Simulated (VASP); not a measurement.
# MoP2 (Cmc2_1) in VASP: a series of runs

One crystal, MoP2, is run at these levels: PBE; tasks: phonons, Wannier functions by SCDM.

Program: VASP 6.6.1. These are calculated values, not measurements. Logs are shortened: lines on timing, memory, paths and dates and some standing lists are left out, and cuts for length are marked.

## 1. Starting point

The structure is orthorhombic, space group Cmc2_1 (No. 36). The conventional cell has a = 3.163 Å, b = 11.197 Å, c = 4.994 Å, α = 90.00°, β = 90.00°, γ = 90.00°. Mo (site symmetry m) has 7 P at 2.48 to 2.51 Å as nearest neighbours. Around P (site symmetry m) lie 1 P at 2.15 Å. P (site symmetry m) has 1 P at 2.15 Å as nearest neighbours.

The cell is a database's computed one.

## 2. Phonons, PBE

Input file POSCAR:

```
MoP2
1.0
    1.5816962839     -5.5984783355      0.0000000000
    1.5816962839      5.5984783355      0.0000000000
    0.0000000000      0.0000000000      4.9944228700
Mo P
2 4
Direct
    0.0935250400      0.9064749600      0.9990660400
    0.9064749600      0.0935250400      0.4990660400
    0.7003533300      0.2996466700      0.6957075300
    0.2996466700      0.7003533300      0.1957075300
    0.4308797000      0.5691203000      0.8802274400
    0.5691203000      0.4308797000      0.3802274400
```

Input file INCAR.step1:

```
SYSTEM = MoP2
PREC = Accurate
ENCUT = 600
EDIFF = 1E-8
ISMEAR = 0
SIGMA = 0.02
LREAL = .False.
LASPH = .True.
NELM = 60
ALGO = Normal
ISIF = 3
LWAVE = .False.
LCHARG = .False.
GGA = PE
IBRION = 2
NSW = 40
EDIFFG = -0.002
```

Input file INCAR.step2:

```
SYSTEM = MoP2
PREC = Accurate
ENCUT = 600
EDIFF = 1E-8
ISMEAR = 0
SIGMA = 0.02
LREAL = .False.
LASPH = .True.
NELM = 60
ALGO = Normal
ISIF = 2
LWAVE = .False.
LCHARG = .False.
GGA = PE
IBRION = 8
NSW = 1
```

Input file KPOINTS:

```
regular mesh
0
Gamma
  5 5 4
  0 0 0
```

Potentials or basis: VASP PAW PBE potentials, release 64 (Mo_sv, P).

The run is started by

```console
$ cat potpaw_PBE.64/Mo_sv/POTCAR potpaw_PBE.64/P/POTCAR > POTCAR
$ cp INCAR.step1 INCAR
$ mpirun -np 1 vasp_std > vasp.out
$ cp CONTCAR POSCAR
$ cp INCAR.step2 INCAR
$ mpirun -np 1 vasp_std > vasp.out
```

OUTCAR:

```text
SYSTEM = MoP2
   PREC = Accurate
   ENCUT = 600
   EDIFF = 1E-8
   ISMEAR = 0
   LREAL = .False.
   LASPH = .True.
   NELM = 60
   ISIF = 2
   GGA = PE
   IBRION = 8
   NSW = 1

 ion  position               nearest neighbor table
   1  0.094  0.906  0.998-   5 2.49   5 2.49   6 2.49   6 2.49   3 2.50   3 2.50   4 2.50   2 3.26
                             2 3.26
   2  0.906  0.094  0.498-   6 2.49   6 2.49   5 2.49   5 2.49   4 2.50   4 2.50   3 2.50   1 3.26
                             1 3.26
   3  0.702  0.298  0.697-   6 2.17   1 2.50   1 2.50   2 2.50
   4  0.298  0.702  0.197-   5 2.17   2 2.50   2 2.50   1 2.50
   5  0.430  0.570  0.880-   4 2.17   1 2.49   1 2.49   2 2.49   2 2.49   6 2.94   6 2.94
   6  0.570  0.430  0.380-   3 2.17   2 2.49   2 2.49   1 2.49   1 2.49   5 2.94   5 2.94

  LATTYP: Found a base centered orthorhombic cell.
 ALAT       =     3.1651616742
 B/A-ratio  =     3.5543686274
 C/A-ratio  =     1.5747649480

  Lattice vectors:

 A1 = (   1.5825808371,  -5.6250756776,   0.0000000000)
 A2 = (   1.5825808371,   5.6250756776,   0.0000000000)
 A3 = (   0.0000000000,   0.0000000000,   4.9843856591)

Analysis of symmetry for initial positions (statically):
=====================================================================
 Subroutine PRICEL returns:
 Original cell was already a primitive cell.

 Routine SETGRP: Setting up the symmetry group for a
 base centered orthorhombic supercell.

 Subroutine GETGRP returns: Found  4 space group operations
 (whereof  2 operations were pure point group operations)
 out of a pool of  8 trial point group operations.

The static configuration has the point symmetry C_1h.
 The point group associated with its full space group is C_2v.

Analysis of symmetry for dynamics (positions and initial velocities):
=====================================================================
 Subroutine PRICEL returns:
 Original cell was already a primitive cell.

 Routine SETGRP: Setting up the symmetry group for a
 base centered orthorhombic supercell.

 Subroutine GETGRP returns: Found  4 space group operations
 (whereof  2 operations were pure point group operations)
 out of a pool of  8 trial point group operations.

The dynamic configuration has the point symmetry C_1h.
 The point group associated with its full space group is C_2v.

 Subroutine INISYM returns: Found  4 space group operations
 (whereof  2 operations are pure point group operations),
 and found     1 'primitive' translations

----------------------------------------------------------------------------------------

                                     Primitive cell

  volume of cell :      88.7434

  direct lattice vectors                    reciprocal lattice vectors
     1.582580837 -5.625075678  0.000000000     0.315939627 -0.088887693  0.000000000
     1.582580837  5.625075678  0.000000000     0.315939627  0.088887693  0.000000000
[... 898 lines left out ...]

  FORCE on cell =-STRESS in cart. coord.  units (eV):
  Direction    XX          YY          ZZ          XY          YZ          ZX
  --------------------------------------------------------------------------------------
  -------------------------------------------------------------------------------------
  Total        0.0057936      0.0040218      0.0061832      0.0000000      0.0000000      0.0000000
  in kB        0.1045986      0.0726106      0.1116325      0.0000000      0.0000000      0.0000000
  external PRESSURE =       0.0962806 kB  Pullay stress =       0.0000000 kB

 VOLUME and BASIS-vectors are now :
 -----------------------------------------------------------------------------
  energy-cutoff  :      600.00
  volume of cell :       88.74
      direct lattice vectors                 reciprocal lattice vectors
     1.582580837 -5.625075678  0.000000000     0.315939627 -0.088887693  0.000000000
     1.582580837  5.625075678  0.000000000     0.315939627  0.088887693  0.000000000
     0.000000000  0.000000000  4.984385659     0.000000000  0.000000000  0.200626530

 POSITION                                       TOTAL-FORCE (eV/Angst)
 -----------------------------------------------------------------------------------
      1.58258      4.57169      4.97326         0.000000      0.000108     -0.000091
      1.58258     -4.57169      2.48106         0.000000     -0.000108     -0.000091
      1.58258     -2.27565      3.47280         0.000000     -0.000696      0.000561
      1.58258      2.27565      0.98060         0.000000      0.000696      0.000561
      1.58258      0.78244      4.38874         0.000000      0.001144     -0.000470
      1.58258     -0.78244      1.89655         0.000000     -0.001144     -0.000470
 -----------------------------------------------------------------------------------
    total drift:                               -0.000000      0.000000      0.000356

  FREE ENERGIE OF THE ION-ELECTRON SYSTEM (eV)
  ---------------------------------------------------
  free  energy   TOTEN  =       -46.6068391522 eV

  energy  without entropy=      -46.6062733314  energy(sigma->0) =      -46.60655624

[... ionic steps 2 to 15 ...]

--------------------------------------- Ionic step       16  -------------------------------------------

------------------------ aborting loop because EDIFF is reached ----------------------------------------

--------------------------------------- Ionic step       17  -------------------------------------------

------------------------ aborting loop because EDIFF is reached ----------------------------------------

--------------------------------------- Ionic step       18  -------------------------------------------

 Free energy of the ion-electron system (eV)
  ---------------------------------------------------
  ---------------------------------------------------
  free energy    TOTEN  =        -0.05570956 eV

  energy without entropy =       -0.05570921

------------------------ aborting loop because EDIFF is reached ----------------------------------------

 INTERNAL STRAIN TENSOR  FOR ION    5  DIRECTION 3   (eV/Angst):
 -----------------------------------------------------------------------------
    -4.91219  0.00000  0.00000
     0.00000  7.04258  7.06779
     0.00000  6.95523 -2.29763

 INTERNAL STRAIN TENSOR FOR ION    6 for displacements in x,y,z  (eV/Angst):
          X           Y           Z          XY          YZ          ZX
  --------------------------------------------------------------------------------
  x     0.00000     0.00000     0.00000     3.34457     0.00000    -2.98754
  y     5.10370     2.85508    -0.57357     0.00000     7.88214     0.00000
  z    -4.91219     7.04258    -2.29763     0.00000    -6.95523     0.00000

 SECOND DERIVATIVES (NOT SYMMETRIZED)
 ------------------------------------
               1X          1Y          1Z          2X          2Y          2Z          3X          3Y          3Z          4X          4Y          4Z          5X          5Y          5Z          6X          6Y          6Z
  1X   -15.025181    0.000000    0.000000    1.262500    0.000000    0.000000    3.407777    0.000000    0.000000    2.137633    0.000000    0.000000    4.020613    0.000000    0.000000    4.196657    0.000000    0.000000
  1Y     0.000000  -19.119488   -0.714345    0.000000    3.152903   -0.226927    0.000000    4.196079    2.336520    0.000000    3.090335   -1.216248    0.000000    6.572614    0.009216    0.000000    2.107556   -0.188217
  1Z     0.000000   -0.713550  -18.760402    0.000000    0.230666    4.787952    0.000000    2.338587    5.313996    0.000000   -0.774993    1.602885    0.000000   -0.842230    1.527208    0.000000   -0.238480    5.528361
  2X     1.262500    0.000000    0.000000  -15.025181    0.000000    0.000000    2.137633    0.000000    0.000000    3.407777    0.000000    0.000000    4.196657    0.000000    0.000000    4.020613    0.000000    0.000000
  2Y     0.000000    3.152903    0.226927    0.000000  -19.119488    0.714345    0.000000    3.090335    1.216248    0.000000    4.196079   -2.336520    0.000000    2.107556    0.188217    0.000000    6.572614   -0.009216
  2Z     0.000000   -0.230666    4.787952    0.000000    0.713550  -18.760402    0.000000    0.774993    1.602885    0.000000   -2.338587    5.313996    0.000000    0.238480    5.528361    0.000000    0.842230    1.527208
  3X     3.406461    0.000000    0.000000    2.133916    0.000000    0.000000   -6.134488    0.000000    0.000000    0.334063    0.000000    0.000000    0.291819    0.000000    0.000000   -0.031771    0.000000    0.000000
  3Y     0.000000    4.200415    2.344771    0.000000    3.091869    0.771546    0.000000  -15.910275    0.653854    0.000000   -0.013283    0.040435    0.000000    2.234371   -0.537704    0.000000    6.396902   -3.272902
  3Z     0.000000    2.332651    5.294827    0.000000    1.207443    1.611004    0.000000    0.669421  -15.213490    0.000000   -0.029536    1.292246    0.000000    0.211265   -0.333406    0.000000   -4.391245    7.348820
  4X     2.133916    0.000000    0.000000    3.406461    0.000000    0.000000    0.334063    0.000000    0.000000   -6.134488    0.000000    0.000000   -0.031771    0.000000    0.000000    0.291819    0.000000    0.000000
  4Y     0.000000    3.091869   -0.771546    0.000000    4.200415   -2.344771    0.000000   -0.013283   -0.040435    0.000000  -15.910275   -0.653854    0.000000    6.396902    3.272902    0.000000    2.234371    0.537704
  4Z     0.000000   -1.207443    1.611004    0.000000   -2.332651    5.294827    0.000000    0.029536    1.292246    0.000000   -0.669421  -15.213490    0.000000    4.391245    7.348820    0.000000   -0.211265   -0.333406
  5X     4.020120    0.000000    0.000000    4.197577    0.000000    0.000000    0.295928    0.000000    0.000000   -0.035824    0.000000    0.000000   -8.073335    0.000000    0.000000   -0.404466    0.000000    0.000000
  5Y     0.000000    6.565497   -0.836259    0.000000    2.107412    0.252505    0.000000    2.234594    0.215418    0.000000    6.405260    4.384819    0.000000  -16.660678   -3.474719    0.000000   -0.652086   -0.541764
  5Z     0.000000   -0.001159    1.544973    0.000000    0.181008    5.517580    0.000000   -0.541304   -0.315698    0.000000    3.272116    7.326626    0.000000   -3.454042  -16.382603    0.000000    0.543380    2.309122
  6X     4.197577    0.000000    0.000000    4.020120    0.000000    0.000000   -0.035824    0.000000    0.000000    0.295928    0.000000    0.000000   -0.404466    0.000000    0.000000   -8.073335    0.000000    0.000000
  6Y     0.000000    2.107412   -0.252505    0.000000    6.565497    0.836259    0.000000    6.405260   -4.384819    0.000000    2.234594   -0.215418    0.000000   -0.652086    0.541764    0.000000  -16.660678    3.474719
  6Z     0.000000   -0.181008    5.517580    0.000000    0.001159    1.544973    0.000000   -3.272116    7.326626    0.000000    0.541304   -0.315698    0.000000   -0.543380    2.309122    0.000000    3.454042  -16.382603

 Eigenvectors and eigenvalues of the dynamical matrix
 ----------------------------------------------------

   1 f  =   15.604405 THz    98.045369 2PiTHz  520.506927 cm-1    64.534605 meV
             X         Y         Z           dx          dy          dz
      1.582581  4.571692  4.973257    -0.000000    0.055208   -0.028125
      1.582581 -4.571692  2.481065    -0.000000    0.055208    0.028125
      1.582581 -2.275654  3.472796     0.000000    0.297278   -0.332314
      1.582581  2.275654  0.980604     0.000000    0.297278    0.332314
      1.582581  0.782436  4.388744     0.000000   -0.394482   -0.376481
      1.582581 -0.782436  1.896551     0.000000   -0.394482    0.376481
[... 145 lines left out ...]
  18 f/i=    0.001315 THz     0.008264 2PiTHz    0.043874 cm-1     0.005440 meV
             X         Y         Z           dx          dy          dz
      1.582581  4.571692  4.973257     0.551156    0.000000   -0.000000
      1.582581 -4.571692  2.481065     0.551156    0.000000   -0.000000
      1.582581 -2.275654  3.472796     0.313302    0.000000   -0.000000
      1.582581  2.275654  0.980604     0.313302    0.000000   -0.000000
      1.582581  0.782436  4.388744     0.313160    0.000000   -0.000000
      1.582581 -0.782436  1.896551     0.313160    0.000000   -0.000000

--------------------------------------------------------------------------------------------------------

 ELASTIC MODULI CONTR FROM IONIC RELAXATION (kBar)
 Direction    XX          YY          ZZ          XY          YZ          ZX
 --------------------------------------------------------------------------------
 XX        -161.0624     18.2122   -135.5469      0.0000      0.0000      0.0000
 YY          18.2122   -233.5819    -74.8677      0.0000      0.0000      0.0000
 ZZ        -135.5469    -74.8677   -431.2132      0.0000      0.0000     -0.0000
 XY           0.0000      0.0000      0.0000   -142.6524     -0.0000      0.0000
 YZ           0.0000      0.0000      0.0000     -0.0000   -272.8207     -0.0000
 ZX           0.0000      0.0000     -0.0000      0.0000     -0.0000   -207.5865
 --------------------------------------------------------------------------------
```

Run time: 53 min. Hardware: 1 thread of Intel Xeon Platinum 8375C at 2.90GHz (Ice Lake), shared host; peak memory 0.62 GiB.

Results:

* Relaxed volume: 14.79 Å³/atom
* Relaxed cell: a = 5.843 Å, b = 5.843 Å, c = 4.984 Å, α = 90.00°, β = 90.00°, γ = 148.57°
* Space group after relaxing (to 0.05 Å): Cmc2_1 (No. 36)
* Highest phonon frequency at Γ, LO-TO splitting left out: 521 cm⁻¹

The path:
| step | energy change (eV) | largest force (eV/Å) | pressure (GPa) | volume (Å³) |
| --- | --- | --- | --- | --- |
| 1 | 0.0000 | 0.3111 | 1.29 | 88.45 |
| 2 | 0.0012 | 0.1062 | -2.29 | 89.98 |
| 3 | -0.0055 | 0.1338 | -0.45 | 89.17 |
| 4 | -0.0080 | 0.0714 | -0.12 | 88.91 |
| 5 | -0.0084 | 0.1025 | 0.11 | 88.74 |
| 6 | -0.0091 | 0.0313 | -0.01 | 88.74 |
| 7 | -0.0091 | 0.0211 | 0.01 | 88.74 |
| 8 | -0.0092 | 0.0027 | -0.01 | 88.75 |
| 9 | -0.0092 | 0.0027 | -0.01 | 88.75 |
| 10 | -0.0092 | 0.0012 | 0.01 | 88.74 |

Final structure:
```yaml
crystal:
  lattice:
    - [1.58258, -5.62508, 0.00000]
    - [1.58258, 5.62508, 0.00000]
    - [0.00000, 0.00000, 4.98439]
  atoms:
    - { symbol: Mo, position: [0.09363, 0.90637, 0.99777] }
    - { symbol: Mo, position: [0.90637, 0.09363, 0.49777] }
    - { symbol: P, position: [0.70228, 0.29772, 0.69673] }
    - { symbol: P, position: [0.29772, 0.70228, 0.19674] }
    - { symbol: P, position: [0.43045, 0.56955, 0.88050] }
    - { symbol: P, position: [0.56955, 0.43045, 0.38050] }
```

Phonon frequencies in cm⁻¹ (negative: imaginary):
```tsv
q point	frequencies
(0.000, 0.000, 0.000)	0 0 0 208 215 230 242 244 261 288 301 324 336 357 373 421 491 521
```

Caveat: the k mesh is coarse (spacing up to 0.41 Å⁻¹), so the values aren't converged.

(Part 1 of 2 ends here.)
